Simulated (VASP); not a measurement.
# MgSe (P6_3mc) in VASP: a series of runs

Runs on MgSe. Level: PBE. Tasks: single point.

Program: VASP 6.6.1. These are calculated values, not measurements. Logs are shortened: lines on timing, memory, paths and dates and some standing lists are left out, and cuts for length are marked.

### Step 1. Starting point

It takes space group P6_3mc (No. 186, hexagonal). The conventional cell has a = 4.221 Å, b = 4.221 Å, c = 6.817 Å, α = 90.00°, β = 90.00°, γ = 120.00°. Around Se (site symmetry 3m) lie 4 Mg at 2.57 to 2.58 Å. Mg (site symmetry 3m) has 4 Se at 2.57 to 2.58 Å as nearest neighbours.

The cell comes from a database or a generator and needn't be the stable form of this composition.

### Step 2. Single point, PBE

Contents of INCAR:

```
SYSTEM = MgSe
ADDGRID = .FALSE. ; ALGO = Normal
EDIFF = 1E-6 ; ENCUT = 600
GGA = PE ; ISIF = 2
ISMEAR = 0 ; LASPH = .TRUE.
LCHARG = .FALSE. ; LREAL = .FALSE.
LWAVE = .FALSE. ; NELM = 100
PREC = Accurate ; SIGMA = 0.05
```

Contents of KPOINTS:

```
k-points
0
G
  3 3 2
  0 0 0
```

Contents of POSCAR:

```
MgSe
1.0
    4.2214672133      0.0000000000      0.0000000000
   -2.1107336067      3.6558978480      0.0000000000
    0.0000000000      0.0000000000      6.8167178300
Se Mg
2 2
Direct
    0.3333333333      0.6666666667      0.3766877600
    0.6666666667      0.3333333333      0.8766877600
    0.3333333333      0.6666666667      0.9983122400
    0.6666666667      0.3333333333      0.4983122400
```

Potentials or basis: VASP PAW PBE potentials, release 64 (Se, Mg).

On the command line:

```bash
> cat potpaw_PBE.64/Se/POTCAR potpaw_PBE.64/Mg/POTCAR > POTCAR
> mpirun -np 1 vasp_std > vasp.out
```

OUTCAR:

```text
SYSTEM = MgSe
   EDIFF = 1E-6
   ENCUT = 600
   GGA = PE
   ISIF = 2
   ISMEAR = 0
   LASPH = .TRUE.
   LREAL = .FALSE.
   NELM = 100
   PREC = Accurate

 Found      6 irreducible k-points:

 Following reciprocal coordinates:
            Coordinates               Weight
  0.000000  0.000000  0.000000      1.000000
  0.333333  0.000000  0.000000      6.000000
  0.333333  0.333333  0.000000      2.000000
  0.000000  0.000000  0.500000      1.000000
  0.333333  0.000000  0.500000      6.000000
  0.333333  0.333333  0.500000      2.000000
   k-points           NKPTS =      6   k-points in BZ     NKDIM =      6   number of bands    NBANDS=     12
   number of dos      NEDOS =    301   number of ions     NIONS =      4
   total plane-waves  NPLWV =  69984
   dimension x,y,z NGX =    36 NGY =   36 NGZ =   54
   dimension x,y,z NGXF=    72 NGYF=   72 NGZF=  108
   ions per type =               2   2
   NGX,Y,Z   is equivalent  to a cutoff of  14.18, 14.18, 13.17 a.u.
   NGXF,Y,Z  is equivalent  to a cutoff of  28.35, 28.35, 26.34 a.u.
 SYSTEM =  MgSe
   PREC   = accura    normal or accurate (medium, high low for compatibility)
   ISTART =      0    job   : 0-new  1-cont  2-samecut
   ICHARG =      2    charge: 1-file 2-atom 10-const
   ISPIN  =      1    spin polarized calculation?
   LNONCOLLINEAR =      F non collinear calculations
   LSORBIT =      F    spin-orbit coupling
   LASPH  =      T    aspherical Exc in radial PAW
   ENCUT  =  600.0 eV  44.10 Ry    6.64 a.u.   8.43  8.43 13.61*2*pi/ulx,y,z
   NELM   =    100;   NELMIN=  2; NELMDL= -5     # of ELM steps
   EDIFF  = 0.1E-05   stopping-criterion for ELM
   LREAL  =      F    real-space projection
   EDIFFG = 0.1E-04   stopping-criterion for IOM
   NSW    =      0    number of steps for IOM
   IBRION =     -1    ionic relax: 0-MD 1-quasi-New 2-CG
   NFREE  =      0    steps in history (QN), initial steepest desc. (CG)
   ISIF   =      2    stress and relaxation
   ISYM   =      2    0-nonsym 1-usesym 2-fastsym
   POTIM  = 0.5000    time-step for ionic-motion
   TEBEG  =    0.0;   TEEND  =   0.0 temperature during run
   PSTRESS=    0.0 pullay stress
   NELECT =      16.0000    total number of electrons
   NUPDOWN=      -1.0000    fix difference up-down
   EMIN   =  10.00;   EMAX   =-10.00  energy-range for DOS
   EFERMI =   0.00;   METHOD = LEGACY
   ISMEAR =     0;   SIGMA  =   0.05  broadening in eV -4-tet -1-fermi 0-gaus
   EFERMI_NEDOS =   21; number of points for ismear=-14 and -15
   IALGO  =     38    algorithm
   IMIX   =      4    mixing-type and parameters
     AMIX     =   0.40;   BMIX     =  1.00
     AMIX_MAG =   1.60;   BMIX_MAG =  1.00
  volume/ion in A,a.u.               =      26.30       177.49
  Fermi-wavevector in a.u.,A,eV,Ry     =   0.873851  1.651338 10.389613  0.763615
  Thomas-Fermi vector in A             =   1.993299
   LORBIT       =      0    0 simple, 1 ext, 2 COOP (PROOUT), +10 PAW based schemes
   GGA     = PE    functional components
   LHFCALC =     F    Hartree Fock is set to
   AEXX    =    0.0000 exact exchange contribution
   IVDW    =     0    specifies the selected vdW correction
   LEPSILON=     F    determine dielectric tensor
   LRPA    =     F    only Hartree local field effects (RPA)
 non-spin polarized calculation
 Gauss-broadening in eV      SIGMA  =   0.05
  energy-cutoff  :      600.00
  volume of cell :      105.20
 maximum number of plane-waves:      3556
 NGX is ok and might be reduce to    36
   NGX = 17   NGY = 17   NGZ = 27

 number of electron      15.9999999 magnetization

 Free energy of the ion-electron system (eV)
  ---------------------------------------------------
  ext. energy  EPLUGINS =         0.00000000
  ---------------------------------------------------
  free energy    TOTEN  =       -14.93529478 eV

  energy without entropy =      -14.93529478  energy(sigma->0) =      -14.93529478

 E-fermi :   1.0174     XC(G=0):  -8.1572

 val. band max:        0.7581768627   @ k =   0.0000   0.0000   0.0000
 cond. band min:       3.4063895071   @ k =   0.0000   0.0000   0.0000
 fundamental gap:      2.6482126443
 Fermi energy:         1.0174026938

 k-point     1 :       0.0000    0.0000    0.0000
  band No.  band energies     occupation
      1     -10.9045      2.00000
      2     -10.3222      2.00000
      3      -2.5044      2.00000
      4       0.2565      2.00000
      5       0.2565      2.00000
      6       0.6978      2.00000
      7       0.6978      2.00000
      8       0.7582      2.00000
      9       3.4064      0.00000
     10       4.6646      0.00000
     11       7.5355      0.00000
     12       7.5355      0.00000

 k-point     2 :       0.3333    0.0000    0.0000
  band No.  band energies     occupation
      1     -10.5300      2.00000
      2     -10.1729      2.00000
      3      -1.9379      2.00000
      4      -1.5900      2.00000
      5      -1.2789      2.00000
      6      -0.3082      2.00000
      7       0.2327      2.00000
      8       0.4231      2.00000
      9       5.1920      0.00000
     10       5.4760      0.00000
     11       6.2595      0.00000
     12       7.8471      0.00000

 k-point     3 :       0.3333    0.3333    0.0000
  band No.  band energies     occupation
      1     -10.2085      2.00000
      2     -10.2085      2.00000
      3      -1.6674      2.00000
      4      -1.6473      2.00000
      5      -1.6473      2.00000
      6      -0.6172      2.00000
      7      -0.6172      2.00000
      8      -0.5981      2.00000
      9       5.1253      0.00000
     10       7.5789      0.00000
     11       7.5984      0.00000
     12       7.5984      0.00000

 k-point     4 :       0.0000    0.0000    0.5000
  band No.  band energies     occupation
      1     -10.6334      2.00000
      2     -10.6334      2.00000
      3      -1.2567      2.00000
      4      -1.2567      2.00000
      5       0.4683      2.00000
      6       0.4683      2.00000
      7       0.4683      2.00000
      8       0.4683      2.00000
      9       4.9230      0.00000
     10       4.9230      0.00000
     11       7.7221      0.00000
     12       7.7222      0.00000

 k-point     5 :       0.3333    0.0000    0.5000
  band No.  band energies     occupation
      1     -10.3565      2.00000
      2     -10.3565      2.00000
      3      -2.0110      2.00000
      4      -2.0110      2.00000
      5      -0.1742      2.00000
      6      -0.1742      2.00000
      7       0.0235      2.00000
      8       0.0235      2.00000
      9       5.1430      0.00000
     10       5.1430      0.00000
     11       6.6767      0.00000
     12       6.6767      0.00000

 k-point     6 :       0.3333    0.3333    0.5000
  band No.  band energies     occupation
      1     -10.2044      2.00000
      2     -10.2044      2.00000
      3      -2.1044      2.00000
      4      -2.1044      2.00000
      5      -1.2099      2.00000
      6      -1.2099      2.00000
      7       0.1971      2.00000
      8       0.1971      2.00000
      9       5.7608      0.00000
     10       5.7608      0.00000
     11       6.7392      0.00000
     12       6.7392      0.00000

------------------------ aborting loop because EDIFF is reached ----------------------------------------

  FORCE on cell =-STRESS in cart. coord.  units (eV):
  Direction    XX          YY          ZZ          XY          YZ          ZX
  --------------------------------------------------------------------------------------
  -------------------------------------------------------------------------------------
  Total        1.0560893      1.0560893      0.5167025     -0.0000000      0.0000000      0.0000000
  in kB       16.0834204     16.0834204      7.8689777     -0.0000000      0.0000000      0.0000000
  external PRESSURE =      13.3452729 kB  Pullay stress =       0.0000000 kB

 VOLUME and BASIS-vectors are now :
 -----------------------------------------------------------------------------
  energy-cutoff  :      600.00
  volume of cell :      105.20
      direct lattice vectors                 reciprocal lattice vectors
     4.221467213  0.000000000  0.000000000     0.236884464  0.136765309  0.000000000
    -2.110733607  3.655897848  0.000000000     0.000000000  0.273530619  0.000000000
     0.000000000  0.000000000  6.816717830     0.000000000  0.000000000  0.146698165

 POSITION                                       TOTAL-FORCE (eV/Angst)
 -----------------------------------------------------------------------------------
     -0.00000      2.43727      2.56777         0.000000      0.000000      0.016940
      2.11073      1.21863      5.97613        -0.000000      0.000000      0.016940
     -0.00000      2.43727      6.80521        -0.000000      0.000000     -0.016940
      2.11073      1.21863      3.39685         0.000000     -0.000000     -0.016940
 -----------------------------------------------------------------------------------
    total drift:                               -0.000000     -0.000000     -0.000281

  FREE ENERGIE OF THE ION-ELECTRON SYSTEM (eV)
  ---------------------------------------------------
  free  energy   TOTEN  =       -14.9352947798 eV

  energy  without entropy=      -14.9352947798  energy(sigma->0) =      -14.93529478
```

Run time: 14 s. Hardware: 1 thread of Intel Xeon Platinum 8259CL at 2.50GHz (Skylake/Cascade Lake), shared host; peak memory 0.23 GiB.

The run converged, but some of its settings lie outside the range that counts as converged, so its numbers aren't taken as properties of the crystal.

What came out:

| Quantity | Value |
| --- | --- |
| Free energy | -14.9353 eV |
| Pressure | 1.3 GPa |
| Largest force | 0.017 eV/Å |
| Band gap on the k mesh | 2.65 eV, direct |

Caveat: the k mesh is coarse (spacing up to 0.57 Å⁻¹), so the values aren't converged.

### Step 3. Single point, PBE

INCAR is that of step 2.

KPOINTS is that of step 2.

Contents of POSCAR:

```
MgSe
1.0
    4.2214672133      0.0000000000      0.0000000000
   -2.1107336067      3.6558978480      0.0000000000
    0.0000000000      0.0000000000      6.8167178300
Se Mg
2 2
Direct
    0.3398470000      0.6634940000      0.3794540000
    0.6468560000      0.3328800000      0.8660730000
    0.3043360000      0.6573610000      1.0093390000
    0.6773910000      0.3425870000      0.4912820000
```

Potentials or basis: VASP PAW PBE potentials, release 64 (Se, Mg).

On the command line:

```bash
> cat potpaw_PBE.64/Se/POTCAR potpaw_PBE.64/Mg/POTCAR > POTCAR
> mpirun -np 1 vasp_std > vasp.out
```

It took 19 s on 1 thread of Intel Xeon Platinum 8259CL at 2.50GHz (Skylake/Cascade Lake), shared host; peak memory 0.24 GiB.

These settings aren't checked as converged: the numbers below hold their error.

Results:

* Free energy: -14.8764 eV
* Pressure: 1.4 GPa
* Largest force: 0.650 eV/Å
* Band gap on the k mesh: 2.47 eV, direct

Caveat: the k mesh is coarse (spacing up to 0.57 Å⁻¹), so the values aren't converged.

### Step 4. Single point, PBE

Edit INCAR of step 3 so:

```diff
@@ -2,3 +2,3 @@
 ADDGRID = .FALSE. ; ALGO = Normal
-EDIFF = 1E-6 ; ENCUT = 600
+EDIFF = 1E-6 ; ENCUT = 500
 GGA = PE ; ISIF = 2
```

Contents of KPOINTS:

```
k-points
0
G
  4 4 2
  0 0 0
```

Contents of POSCAR:

```
MgSe
1.0
    4.2214672133      0.0000000000      0.0000000000
   -2.1107336067      3.6558978480      0.0000000000
    0.0000000000      0.0000000000      6.8167178300
Se Mg
2 2
Direct
    0.3333333333      0.6666666667      0.3766877600
    0.6666666667      0.3333333333      0.8766877600
    0.3333333333      0.6666666667      0.9983122400
    0.6666666667      0.3333333333      0.4983122400
```

Potentials or basis: VASP PAW PBE potentials, release 64 (Se, Mg).

On the command line:

```bash
> cat potpaw_PBE.64/Se/POTCAR potpaw_PBE.64/Mg/POTCAR > POTCAR
> mpirun -np 1 vasp_std > vasp.out
```

OUTCAR:

```text
SYSTEM = MgSe
   EDIFF = 1E-6
   ENCUT = 500
   GGA = PE
   ISIF = 2
   ISMEAR = 0
   LASPH = .TRUE.
   LREAL = .FALSE.
   NELM = 100
   PREC = Accurate

 Found      8 irreducible k-points:

 Following reciprocal coordinates:
            Coordinates               Weight
  0.000000  0.000000  0.000000      1.000000
  0.250000  0.000000  0.000000      6.000000
  0.500000  0.000000  0.000000      3.000000
  0.250000  0.250000  0.000000      6.000000
  0.000000  0.000000  0.500000      1.000000
  0.250000  0.000000  0.500000      6.000000
   k-points           NKPTS =      8   k-points in BZ     NKDIM =      8   number of bands    NBANDS=     12
   number of dos      NEDOS =    301   number of ions     NIONS =      4
   total plane-waves  NPLWV =  51200
   dimension x,y,z NGX =    32 NGY =   32 NGZ =   50
   dimension x,y,z NGXF=    64 NGYF=   64 NGZF=  100
   ions per type =               2   2
   NGX,Y,Z   is equivalent  to a cutoff of  12.60, 12.60, 12.19 a.u.
   NGXF,Y,Z  is equivalent  to a cutoff of  25.20, 25.20, 24.39 a.u.
 SYSTEM =  MgSe
   PREC   = accura    normal or accurate (medium, high low for compatibility)
   ISTART =      0    job   : 0-new  1-cont  2-samecut
[... 75 lines left out ...]
     10       4.6525      0.00000
     11       7.5276      0.00000
     12       7.5276      0.00000
[... 61 lines left out ...]
 k-point     6 :       0.2500    0.0000    0.5000
  band No.  band energies     occupation
      1     -10.4827      2.00000
      2     -10.4827      2.00000
      3      -1.6760      2.00000
      4      -1.6760      2.00000
      5      -0.1977      2.00000
      6      -0.1977      2.00000
      7       0.1377      2.00000
      8       0.1377      2.00000
      9       5.4855      0.00000
     10       5.4855      0.00000
     11       6.8256      0.00000
     12       6.8256      0.00000

 [... further k-points ...]

------------------------ aborting loop because EDIFF is reached ----------------------------------------

  FORCE on cell =-STRESS in cart. coord.  units (eV):
  Direction    XX          YY          ZZ          XY          YZ          ZX
  --------------------------------------------------------------------------------------
  -------------------------------------------------------------------------------------
  Total        0.7810811      0.7810811      0.6525185     -0.0000000      0.0000000     -0.0000000
  in kB       11.8952596     11.8952596      9.9373513     -0.0000000      0.0000000     -0.0000000
  external PRESSURE =      11.2426235 kB  Pullay stress =       0.0000000 kB

 VOLUME and BASIS-vectors are now :
 -----------------------------------------------------------------------------
  energy-cutoff  :      500.00
  volume of cell :      105.20
      direct lattice vectors                 reciprocal lattice vectors
     4.221467213  0.000000000  0.000000000     0.236884464  0.136765309  0.000000000
    -2.110733607  3.655897848  0.000000000     0.000000000  0.273530619  0.000000000
     0.000000000  0.000000000  6.816717830     0.000000000  0.000000000  0.146698165

 POSITION                                       TOTAL-FORCE (eV/Angst)
 -----------------------------------------------------------------------------------
     -0.00000      2.43727      2.56777        -0.000000      0.000000      0.010895
      2.11073      1.21863      5.97613        -0.000000     -0.000000      0.010895
     -0.00000      2.43727      6.80521        -0.000000     -0.000000     -0.010895
      2.11073      1.21863      3.39685         0.000000      0.000000     -0.010895
 -----------------------------------------------------------------------------------
    total drift:                               -0.000000     -0.000000     -0.000138

  FREE ENERGIE OF THE ION-ELECTRON SYSTEM (eV)
  ---------------------------------------------------
  free  energy   TOTEN  =       -15.0302265035 eV

  energy  without entropy=      -15.0302265035  energy(sigma->0) =      -15.03022650
```

Run time: 12 s. Hardware: 1 thread of Intel Xeon Platinum 8259CL at 2.50GHz (Skylake/Cascade Lake), shared host; peak memory 0.21 GiB.

These settings aren't checked as converged: the numbers below hold their error.

What came out:

```yaml
Free_energy: -15.0302 eV
Pressure: 1.1 GPa
Largest_force: 0.011 eV/Å
Band_gap_on_the_k_mesh: 2.66 eV, direct
```

Caveat: the k mesh is coarse (spacing up to 0.46 Å⁻¹), so the values aren't converged.
